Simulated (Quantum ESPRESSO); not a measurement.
Zr:

```
Zr
1.0
     3.23200    0.00000    0.00000
    -1.61600    2.79899    0.00000
     0.00000    0.00000    5.14700
Zr
2
Cartesian
  1.6160 0.9330 3.8603
  0.0000 1.8660 1.2868
```

Program: Quantum ESPRESSO 7.5. Alike in all runs: no spin polarisation; cell as given; cutoff (eV) 898; smearing fermi-dirac 0.05 eV. Hardware: 2 MPI ranks on Arm Neoverse V1, with other jobs on the host.

**Question.** Order these runs on this cell by their wall time, lowest first.
A. task single point; level PBE0; potentials or basis SG15 PBE 1.2; k mesh 5 × 5 × 3; q mesh for exact exchange 5 × 5 × 3; cutoff for exact exchange 1795.95 eV; SCF threshold 1e-07 Ry; mesh quality coarse
B. task single point; level PBE; potentials or basis SG15 PBE 1.2; k mesh 5 × 5 × 3; SCF threshold 4e-10 Ry; mesh quality coarse
C. task band structure; level PBEsol; potentials or basis PseudoDojo 0.4.1 SR PBEsol standard; k mesh 9 × 9 × 5; SCF threshold 4e-10 Ry; mesh quality not flagged

**Answer.** B (4.4 s), C (33 s), A (700 s).

Caveats: some runs use coarse meshes.
